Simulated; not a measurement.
Runs of the program on YN. It takes space group F-43m (No. 216, cubic). Conventional cell: a = 5.296 Å, b = 5.296 Å, c = 5.296 Å, α = 90.00°, β = 90.00°, γ = 90.00°. Y (site symmetry -43m) has 4 N at 2.29 Å as nearest neighbours. N (site symmetry -43m) has 4 Y at 2.29 Å as nearest neighbours. The cell comes from a database or a generator and needn't be the stable form of this composition.

| task | level | spin | cell | k mesh | points for each segment of the path | gap on the mesh (eV) | pressure (GPa) | relaxed volume (Å³/atom) |
| --- | --- | --- | --- | --- | --- | --- | --- | --- |
| band structure | PBEsol | SOC, no magnetisation | as given | 7 × 7 × 7 | 14 | (a) | -4.4 | - |
| band structure | revPBE | off | as given | 9 × 9 × 9 | 14 | 2.17 | 0.6 | - |
| relaxation of cell and atoms | PBEsol | off | relaxed | 9 × 9 × 9 | - | 2.10 | 0.0 | 17.84 |
| band structure | PBEsol | off | as given | 9 × 9 × 9 | 14 | (b) | -4.4 | - |
| relaxation of cell and atoms | RPBE | off | relaxed | 9 × 9 × 9 | - | 2.17 | 0.0 | 18.78 |

Alike in all rows: potentials or basis built-in PAW; cutoff (eV) 420; smearing fermi-dirac 0.05 eV.

Problem. Fill in the values left out.

Solution. (a) 2.01; (b) 2.00.

Caveats: the PAW data sets come from PBE, with cores solved anew for the run's functional, which leaves a small shift of forces and pressure; the k mesh misses the band edges, so the gap on the mesh is wider than the one along the path (some runs); odd divisions of the mesh miss points on the zone boundary, where band edges often lie, so the gap on the mesh can be too wide (some runs); the plane-wave basis is chosen anew once the cell has moved, so the energies of steps on either side of that aren't comparable (some runs).

A k mesh can miss the band edges, and rows without SOC leave out spin-orbit coupling on Y.

Runs at the PBE level aren't shown here.

Wall-clock times with 2 atoms in the input: revPBE band structure, 2.8 s; PBEsol band structure, 2.9 s; RPBE cell relaxation, 4.8 s; PBEsol cell relaxation, 8 s; PBEsol band structure with spin-orbit coupling, 12 s. They ran on 2 threads of Arm Neoverse V1. Launch command: `dft run input.yaml --threads 2 --pin off --max-ram 5632MiB --backend cpu --events-out ev --progress --plain --runs-dir out`. This isn't a like-for-like benchmark. The hosts were shared, so the times are rough. The program was a development build.
